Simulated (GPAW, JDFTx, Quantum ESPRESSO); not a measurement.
## SiC: 4 runs at one level of theory

```
Si C
1.0
     0.00000    2.17900    2.17900
     2.17900    0.00000    2.17900
     2.17900    2.17900    0.00000
Si C
1 1
Direct
  0.00000 0.00000 0.00000
  0.75000 0.75000 0.75000
```

Alike in all runs: task equation of state; functional PBEsol; k mesh 10 × 10 × 10; occupations fermi-dirac, width 0.05 eV; no spin polarisation; no spin-orbit coupling.

```
                                        program and potentials  plane-wave cutoff (eV)  notes  equilibrium volume (Å³/atom)  bulk modulus (GPa)
JDFTx, PseudoDojo-SR-PBEsol-0.4.1-standard with smoothed tails                    1116      -                         10.34               220.5
                             Quantum ESPRESSO, GBRV 1.5 PBEsol                     612      -                         10.34               221.4
         Quantum ESPRESSO, PseudoDojo 0.4.1 SR PBEsol standard                    1116      -                         10.34               220.6
             GPAW, PAW data sets generated for this functional                     800      -                         10.40               221.1
```

The equilibrium volume spans 10.34 (Quantum ESPRESSO, GBRV 1.5 PBEsol) to 10.40 Å³/atom (GPAW, PAW data sets generated for this functional). The bulk modulus spans 220.5 (JDFTx, PseudoDojo-SR-PBEsol-0.4.1-standard with smoothed tails) to 221.4 GPa (Quantum ESPRESSO, GBRV 1.5 PBEsol).

Differences between rows come from potentials, basis sets and numerical settings, since the functional is the same but for its coding. Runs on potential files found faulty are left out.

The four runs describe essentially the same stiff, compact solid. Its resistance to compression comes from a three-dimensional network of short, polar sp³ bonds: carbon's 2p shell has no p core beneath it, so it overlaps strongly with the silicon valence orbitals, and charge transfer towards carbon adds an ionic contribution.

The two PseudoDojo runs are nearly indistinguishable, so the choice of plane-wave program hardly matters here. GBRV gives the same volume with a slightly higher modulus. The only visible departure is the GPAW volume of 10.40 Å³/atom, against 10.34 in the other three rows. A larger cell would normally go with a softer lattice, yet the GPAW modulus lies inside the range of the others. This suggests a small difference in how the atomic data sets or the numerical representation shape the energy curve, rather than a different picture of the bonding. The agreement supports the reproducibility of the PBEsol equation of state for this zinc-blende structure, but says nothing about its energy relative to the hexagonal polytypes.

Wall times with 2 atoms in the input, where recorded: PBEsol equation of state in Quantum ESPRESSO (2 runs), 41 to 50 s each. They ran on one thread of various AMD EPYC, Arm Neoverse and Intel Xeon processors. The times give a sense of scale. The hosts were shared with other jobs. Quantum ESPRESSO was version 7.5.
